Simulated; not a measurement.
# What a change of settings does: GeAs

First run: DFT, PBE, all-electron LAPW, scalar-relativistic.

Command: `dft run input.yaml --threads 1 --pin off --max-ram 2048MiB --backend cpu --events-out ev --progress --plain --runs-dir out` It took 110 s on 1 thread of Arm Neoverse V1, with other jobs on the host, peak memory 0.62 GiB.

```yaml
crystal:
  lattice:
    - [-1.8575, 1.8575, 2.916]
    - [1.8575, -1.8575, 2.916]
    - [1.8575, 1.8575, -2.916]
  atoms:
    - { symbol: Ge, position: [0.02484, 0.02484, 0.0] }
    - { symbol: As, position: [0.38916, 0.38916, 0.0] }
kpoints:
  mp_grid: { grid: [11, 11, 11] }
scf:
  occupations: { method: fermi_dirac, width: 0.05 }
hamiltonian:
  xc: pbe
  pseudopotentials: { kind: all_electron, lapw: { basis_error: 0.001 } }
output:
  forces: true
  stress: true
  eigenvalues: true
  populations: true
```

The cell is entry 1528444 of the Crystallography Open Database, unrelaxed.

This run: one bond, the shortest of the undistorted cell, set to 2.125 Å.

It converges in 9 SCF iterations at a pressure of 13.14 GPa, largest force 5.332 eV/Å.

The input is then changed:

```diff
 kpoints:
-  mp_grid: { grid: [11, 11, 11] }
+  mp_grid: { grid: [4, 4, 4] }
 scf:
-  occupations: { method: fermi_dirac, width: 0.05 }
+  occupations: { method: fermi_dirac, width: 0.3 }
 hamiltonian:
```

Q: Predict the outcome of the changed run.

A: It converges in 9 SCF iterations at a pressure of 14.10 GPa, largest force 5.155 eV/Å, free energy -27.0 meV/atom against the first run's. More than one line changes, and not each need have an effect. Some of the changed settings are coarser than converged work would use. Results part of its log:
```
SCF 1 converged in 9 iterations: F = -118639.363075 eV  dr2 = 8.23e-8
SCF converged after 9 iterations
Free energy (F): -118639.363075 eV
Harris-Foulkes:  -118639.363075 eV  (|F-HF|=1.20e-8)
Internal energy: -118639.074176 eV  (E = F + TS)
E sigma→0 (E₀):  -118639.218625 eV
Entropy (-TS):   -0.288899 eV (-144.449 meV/atom)
Fermi energy:    11.602973 eV
--- Per-component energies (eV) ---
  E_band       = -2265.744052
  E_kinetic    = 121219.588066
  E_xc         = -4453.445769
  E_electrostatic = -235405.216473  (all electrons and nuclei)
  E_smearing   = -0.288899  (= −TS)
  E_closure    = 0.000000  (closes the sum)
  E_atoms      = -118631.058831  (free atoms, spherical and without spin; not in F)
  Σ components = -118639.363075   (vs F -118639.363075, Δ=0.00e0)
  Basis errors (estimates in eV, not in F): energy 5.1e-4 per atom: plane waves 4.6e-4 (2.7e-4 summed), levels above the bands 3.4e-17, relativity 8.9e-8, radial functions 4.6e-5, core shells 1.9e-10; eigenvalues (radial functions only) 1.4e-6; not estimated: angular momenta, meshes, grids; target (lapw.basis_error) 1.0e-3; muffin-tin radii Ge 1.065 Å, As 1.060 Å
--- Forces (eV/Å), atoms counted from 1 ---
  atom   1  Ge    -0.00000000     0.00000000    -5.15504537
  atom   2  As     0.00000000     0.00000000     5.15504279
  max |Σ_I F_I| component: 2.58e-6 eV/Å
--- Stress (GPa, compression-positive) ---
        0.647407       0.000000      -0.000000
        0.000000       0.647407       0.000000
       -0.000000       0.000000      40.996812
  P = ⅓ Tr σ = 14.0972 GPa (140.972 kbar)
--- Band table (eV; the first three rows and the last of 13) ---
  k-point 0: bands = ["-173.5634", "-152.0982", "-116.9387", "-116.9387", "-116.9349", "-99.2416", "-99.2416", "-99.2069", "-24.0248", "-23.9871", "-23.9871", "-23.9758", "-23.9753", "-13.0591", "-13.0047", "-13.0011", "-12.9996", "-12.9996", "-2.6059", "9.3611", "9.7386", "11.3610", "11.3610", "14.6038", "14.6038", "16.8666", "18.1612", "20.5981", "20.6027"]
  k-point 1: bands = ["-173.5634", "-152.0982", "-116.9387", "-116.9387", "-116.9349", "-99.2416", "-99.2416", "-99.2069", "-24.0241", "-23.9878", "-23.9861", "-23.9759", "-23.9736", "-13.0589", "-13.0064", "-13.0026", "-12.9967", "-12.9942", "-1.5467", "6.4380", "7.9141", "9.5936", "11.6964", "13.2267", "16.4880", "18.4488", "19.2343", "20.9537", "22.7763"]
  k-point 2: bands = ["-173.5634", "-152.0982", "-116.9387", "-116.9387", "-116.9349", "-99.2416", "-99.2416", "-99.2069", "-24.0234", "-23.9884", "-23.9850", "-23.9767", "-23.9714", "-13.0602", "-13.0109", "-13.0055", "-12.9898", "-12.9886", "0.1559", "5.3801", "5.6304", "8.4702", "8.8906", "12.3007", "20.2306", "21.1514", "22.0500", "23.0280", "24.4234"]
  k-point 12: bands = ["-173.5634", "-152.0982", "-116.9387", "-116.9387", "-116.9349", "-99.2416", "-99.2416", "-99.2069", "-24.0254", "-23.9847", "-23.9847", "-23.9766", "-23.9743", "-13.0713", "-13.0076", "-12.9987", "-12.9887", "-12.9887", "0.3781", "2.1802", "8.6670", "8.6670", "9.3974", "15.0151", "20.2386", "20.2386", "21.9178", "23.7559", "24.8300"]
--- Löwdin populations: 2 sites ---
  site symbol       q [e]
     0     Ge     31.9595
     1     As     32.9685
  spilling = 0.001109 (of n_electrons = 65.000000)
```
